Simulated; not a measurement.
## How much do the gradients of Ba3Nb2CdO9 depend on the method?

Cell: a computed structure from the Materials Project (it need not be an observed phase), atoms as given.

```cif
data_Ba3Nb2CdO9
_symmetry_space_group_name_H-M 'P-3m1'
_symmetry_Int_Tables_number 164
_cell_length_a 5.9763
_cell_length_b 5.9763
_cell_length_c 7.3793
_cell_angle_alpha 90.000
_cell_angle_beta 90.000
_cell_angle_gamma 120.000
loop_
_atom_site_label
_atom_site_type_symbol
_atom_site_symmetry_multiplicity
_atom_site_Wyckoff_symbol
_atom_site_fract_x
_atom_site_fract_y
_atom_site_fract_z
Ba1 Ba 1 a 0.0000 0.0000 0.0000
Ba2 Ba 2 d 0.3333 0.6667 0.6684
Nb Nb 2 d 0.3333 0.6667 0.1699
Cd Cd 1 b 0.0000 0.0000 0.5000
O7 O 6 i 0.1761 0.8239 0.3140
O13 O 3 e 0.5000 0.0000 0.0000
```

One atom of each set is listed.

First run. Level of theory: DFT, PBE, plane waves and PAW, scalar-relativistic, 420 eV cutoff, Γ-centred 5×5×3 k-points, Fermi–Dirac smearing 0.02 eV.

```tsv
site	V_zz (10²¹ V/m²)	η
Ba1	0.083	0.00
Ba2	0.76	0.00
Nb	1.42	0.00
Cd	-2.00	0.00
O7	1.75	0.08
O13	1.95	0.15
```

Second run. The same atoms and settings, except that the functional is r2SCAN and the cutoff is 500 eV.

(1) Given the first result, estimate the second.

## Answers

(1) 

| site | V_zz | η | change of V_zz |
| --- | --- | --- | --- |
| Ba1 | 0.068 | 0.00 | -0.01 |
| Ba2 | 0.82 | 0.00 | +0.06 |
| Nb | 1.38 | 0.00 | -0.04 |
| Cd | -2.19 | 0.00 | -0.19 |
| O7 | 1.79 | 0.07 | +0.04 |
| O13 | 2.14 | 0.14 | +0.19 |

The largest change of V_zz is on O13, from 1.95 to 2.14. In per cent, |V_zz| changes by +8 on Ba, -3 on Nb, +9 on Cd, +2 to +10 on O (all sites that start above 0.5).

Without spin–orbit coupling (the program notes it for Ba, Cd and Nb) the gradients can shift by some per cent, and by up to a factor of two, as the program warns.
For the first run: The largest force is 0.5 eV/Å, so the atoms aren't at the calculated equilibrium and relaxing them would move these values.
For the second run: At this cell the r2SCAN pressure is -7 GPa, so with r2SCAN the cell would shrink if it were relaxed. The entry's cell may itself be off. The largest force is 0.7 eV/Å, so the atoms aren't at the calculated equilibrium and relaxing them would move these values.

Time and hardware: of two timed runs behind this (inputs of 15 atoms), the shorter needed 18 s of wall time and the longer 35 s, on one thread of Intel Xeon 6975P-C (Granite Rapids). Launch command: `dft run input.yaml --threads 1 --pin off --max-ram 2560MiB --backend cpu --events-out ev --progress --plain --runs-dir out`. The hosts were shared, so the times are rough. The program was a development build.
